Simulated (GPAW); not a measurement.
# Ag (P6_3/mmc) in GPAW: equation of state with r2SCAN

Aim: the equation of state of Ag with r2SCAN.

Program: GPAW 26.7.0. These are calculated values, not measurements. Logs are shortened: lines on timing, memory, paths and dates and some standing lists are left out, and cuts for length are marked. The log counts tension as positive stress, the text compression.

### 1 The crystal as given

Symmetry: P6_3/mmc, No. 194, hexagonal system. Conventional cell: a = 2.930 Å, b = 2.930 Å, c = 4.790 Å, α = 90.00°, β = 90.00°, γ = 120.00°. Around Ag (site symmetry -6m2) lie 12 Ag at 2.93 Å.

This isn't the form of Ag at room conditions, which is fcc.

### 2 Equation of state, r2SCAN

The input, run.py:

```python
from ase import Atoms
from ase.eos import EquationOfState
from ase.io import Trajectory
from ase.units import GPa
from ase.parallel import parprint
from gpaw import GPAW, PW

atoms = Atoms(['Ag', 'Ag'],
              cell=[[2.93, 0.0, 0.0],
                    [-1.465, 2.5374544331, 0.0],
                    [0.0, 0.0, 4.79]],
              scaled_positions=[[0.6666666667, 0.3333333333, 0.75],
                                [0.3333333333, 0.6666666667, 0.25]],
              pbc=True)

traj = Trajectory('eos.traj', 'w')
volumes, energies = [], []
for x in [0.94, 0.96, 0.98, 1.0, 1.02, 1.04, 1.06]:
    a = atoms.copy()
    a.set_cell(atoms.cell * x**(1 / 3), scale_atoms=True)
    calc = GPAW(mode=PW(600),
                xc='MGGA_X_R2SCAN+MGGA_C_R2SCAN',
                kpts={'size': (8, 8, 5), 'gamma': True},
                occupations={'name': 'fermi-dirac', 'width': 0.05},
                nbands=31,
                convergence={'density': 1e-05, 'energy': 1e-05},
                maxiter=150,
                txt=f'eos-{x:.2f}.txt')
    a.calc = calc
    energies.append(a.get_potential_energy(force_consistent=True))
    volumes.append(a.get_volume())
    p = -a.get_stress()[:3].mean() / GPa
    calc.write(f'eos-{x:.2f}.gpw')
    traj.write(a)
    parprint(f'{x:.2f} {volumes[-1]:10.4f} A^3 {energies[-1]:14.6f} eV {p:9.3f} GPa', flush=True)

v0, e0, B = EquationOfState(volumes, energies, eos='birchmurnaghan').fit()
parprint(f'V0 = {v0:.4f} A^3, E0 = {e0:.6f} eV, B0 = {B / GPa:.2f} GPa')
```

Potentials or basis: GPAW PAW data sets (gpaw-data 1.2.1), pw.

Launch:

```bash
OMP_NUM_THREADS=1 mpirun -n 4 gpaw python run.py
```

What it wrote:

```text
__  _  _
 | _ |_)|_||  |
 |__||  | ||/\| - 26.7.0

Input parameters:
  mode=PW(ecut=600.0),
  convergence={'density': 1e-05, 'energy': 1e-05},
  kpts=MonkhorstPack(size=(8, 8, 5), gamma=True),
  maxiter=150,
  nbands=31,
  occupations=Occupations(name='fermi-dirac', width=0.05),
  xc=XC(name='MGGA_X_R2SCAN+MGGA_C_R2SCAN')

Diagonalizing LCAO Hamiltonian
Converting LCAO to pw mode

          Ag

        Ag

Atoms  # Å, Bohr magnetons
|   | symbol |         x |        y |        z |    initial magnetic moments |
|---|--------|-----------|----------|----------|-----------------------------|
| 0 |     Ag |  1.435094 | 0.828552 | 3.519163 | ( 0.0000,  0.0000,  0.0000) |
| 1 |     Ag | -0.000000 | 1.657103 | 1.173054 | ( 0.0000,  0.0000,  0.0000) |

Unit cell  # Å
| periodic |         x |        y |        z |  lengths |     angles |
|----------|-----------|----------|----------|----------|------------|
|      yes |  2.870187 | 0.000000 | 0.000000 | 2.870187 |  90.000000 |
|      yes | -1.435094 | 2.485655 | 0.000000 | 2.870187 |  90.000000 |
|      yes |  0.000000 | 0.000000 | 4.692217 | 4.692217 | 120.000000 |

Number of symmetries: 12
Symmetry operations  # r_c * U_cc + t_c -> r_c
|    | kind |            matrix            |
|----|------|------------------------------|
|  0 |  σ   |  1, 1, 0,  0,-1, 0,  0, 0, 1 |
|  1 |  S6  |  1, 1, 0, -1, 0, 0,  0, 0,-1 |
|  2 |  E   |  1, 0, 0,  0, 1, 0,  0, 0, 1 |
|  3 |  C2  |  1, 0, 0, -1,-1, 0,  0, 0,-1 |
|  4 |  C2  |  0, 1, 0,  1, 0, 0,  0, 0,-1 |
|  5 |  C3  |  0, 1, 0, -1,-1, 0,  0, 0, 1 |
|  6 |  S6  |  0,-1, 0,  1, 1, 0,  0, 0,-1 |
|  7 |  σ   |  0,-1, 0, -1, 0, 0,  0, 0, 1 |
|  8 |  σ   | -1, 0, 0,  1, 1, 0,  0, 0, 1 |
|  9 |  i   | -1, 0, 0,  0,-1, 0,  0, 0,-1 |
| 10 |  C3  | -1,-1, 0,  1, 0, 0,  0, 0, 1 |
| 11 |  C2  | -1,-1, 0,  0, 1, 0,  0, 0,-1 |

BZ-sampling:
  Number of BZ points: 320
  Number of IBZ points: 40

  Monkhorst-Pack size: [8, 8, 5]
  Monkhorst-Pack shift: [0.0625, 0.0625, 0.0]

K-points  # in reciprocal-cell coordinates
|     |                                coordinates |     weight |
|-----|--------------------------------------------|------------|
|   0 | (  0.00000000,   0.00000000,   0.00000000) | 0.00312500 |
|   1 | (  0.00000000,   0.00000000,   0.20000000) | 0.00625000 |
|   2 | (  0.00000000,   0.00000000,   0.40000000) | 0.00625000 |
|   3 | (  0.12500000,   0.00000000,  -0.40000000) | 0.01875000 |
|   4 | (  0.12500000,   0.00000000,  -0.20000000) | 0.01875000 |
|   5 | (  0.12500000,   0.00000000,   0.00000000) | 0.01875000 |
|   6 | (  0.12500000,   0.00000000,   0.20000000) | 0.01875000 |
|   7 | (  0.12500000,   0.00000000,   0.40000000) | 0.01875000 |
|   8 | (  0.25000000,  -0.12500000,   0.00000000) | 0.01875000 |
|   9 | (  0.25000000,  -0.12500000,   0.20000000) | 0.03750000 |
| ... |                                            |            |
|  39 | (  0.50000000,   0.50000000,   0.40000000) | 0.01875000 |

Plane wave coefficients: 1132
Cutoff: 600.0 eV

Spin-components: 1 (collinear spins)
Bands:           31
Projectors:      12
Spin-degeneracy: 2
Datatype:        complex128

Parallelization:
  kpt:    4
  domain: 1
  band:   1

Density:
  Valence electrons: 34.0
  Components: 1
  Grid points: [18 18 27]
  Charge: 0.0  # |e|

Potential:
  Grid points: [18 18 27]

species:
  Ag:
    name:    Silver
    Z:       47.0
    valence: 17
    core:    30
    charge:  0.0  # [|e|]
    compensation charges:
      type: gauss
      rc: 0.40  # [Å]
      lmax: 2
    cutoffs:
      filter: 2.35  # [Å]
      core: 2.19  # [Å]
    projectors
    | kind |    occ | energy [eV] | rcut [Å] |
    |------|--------|-------------|----------|
    |   5s |  1.000 |      -4.401 |    1.286 |
    |   4p |  6.000 |     -58.577 |    1.328 |
    |   5p |  0.000 |      -0.738 |    1.328 |
    |   4d | 10.000 |      -7.446 |    1.180 |
    |    s |        |      22.811 |    1.286 |
    |    d |        |      19.766 |    1.180 |

    Using partial waves for Ag as LCAO basis

Reference energy: -289195.652707  # eV

eigensolver:
  PPCG
  Converge bands: occupied
  niter=2

density mixing:
  MSR1-Mixer
  Pratt-step length: 0.05
  Maximum mixing coefficient: 0.75
  Old densities: 10
  SVD Regularization: 0.005
  Good broyden scale: 1.0
  Trust region scale: 1.0
  Backstep threshold: 4.0
  History deletion threshold: 6.0
  Fourier metric: weight=20.0, sigma=0.015

occupation numbers:
  Fermi-Dirac:
    width: 0.0500  # eV

poisson solver:
  ecut: 4800.0  # eV

xc functional:
  name: MGGA_X_R2SCAN+MGGA_C_R2SCAN with 2 nearest neighbor stencil

convergence criteria:
[... 6 lines left out ...]
|iter     | |      energy | eigst |  dens |
|---------|-|-------------|-------|-------|
|iter:   1| |  -41.430560 | -0.34 |       |
|iter:   2| |  -32.907429 | -1.71 | -1.30 |
|iter:   3| |  -32.854739 | -3.82 | -1.51 |
|iter:   4| |  -32.799344 | -3.82 | -1.63 |
|iter:   5| |  -32.801859 | -3.67 | -1.89 |
|iter:   6| |  -32.811701 | -3.85 | -2.34 |
|iter:   7| |  -32.808541 | -4.21 | -2.43 |
|iter:   8| |  -32.808100 | -5.60 | -2.78 |
|iter:   9| |  -32.808132 | -6.69 | -3.59 |
|iter:  10| |  -32.808134c| -7.35 | -3.97 |
|iter:  11| |  -32.808134c| -7.55c| -4.84 |
|iter:  12| |  -32.808134c| -8.41c| -5.65c|

Converged in 12 steps
Energy contributions relative to reference atoms: (reference = -289195.652707)

Energy contributions:
  Kinetic:          11.737204
  Coulomb:         -12.033243
  Zero:              0.292953
  External:          0.000000
  Xc:              -32.803259
  Entropy:          -0.003580
  Spinorbit:         0.000000
  ----------------------------
  Free energy:     -32.809924
  Extrapolated:    -32.808134

dipole moment: (0.000000, 0.000001, 0.000001)  # |e|*Ang

Fermi level: 8.586
Eigenvalues  # (at kpt = [0.000, 0.000, 0.000])
| band index |      eig [eV] | occ [0-2] |
|------------|---------------|-----------|
|          0 |       -48.890 |     2.000 |
|        ... |               |           |
|         10 |         3.411 |     2.000 |
|         11 |         3.663 |     2.000 |
|         12 |         3.663 |     2.000 |
|         13 |         4.028 |     2.000 |
|         14 |         4.028 |     2.000 |
|         15 |         5.104 |     2.000 |
[... 8 lines left out ...]
|         24 |        30.197 |     0.000 |
|         25 |        30.197 |     0.000 |
|        ... |               |           |
|         30 |        35.590 |     0.000 |

No gap
No difference between direct/indirect transitions

Stress tensor  # eV/Ang^3
|         x |         y |         z |
|-----------|-----------|-----------|
| -0.034884 | -0.000000 |  0.000000 |
| -0.000000 | -0.034884 | -0.000000 |
|  0.000000 | -0.000000 | -0.022585 |

# Writing to eos-0.94.gpw (mode='')
```

Wall time 2.9 min (4 MPI ranks of Arm Neoverse V2, shared host); peak memory 0.66 GiB.

What came out:

- Equilibrium volume: 17.48 Å³/atom (rough: see the caveat)
- Bulk modulus at fixed shape and positions: 101 GPa (rough)

Energy against volume, from the lowest point:
```
volume (Å³/atom)  energy (meV/atom)
          16.738              10.85
          17.094               2.75
          17.450               0.00
          17.806               1.79
          18.162               7.75
          18.518              17.26
          18.875              29.86
```

Caveat: the cell was scaled at fixed shape and fractional positions, which overstates the stiffness of a crystal with free parameters, most of all of layers and chains; the PAW data sets were made with another functional, which shifts forces and pressure a little.
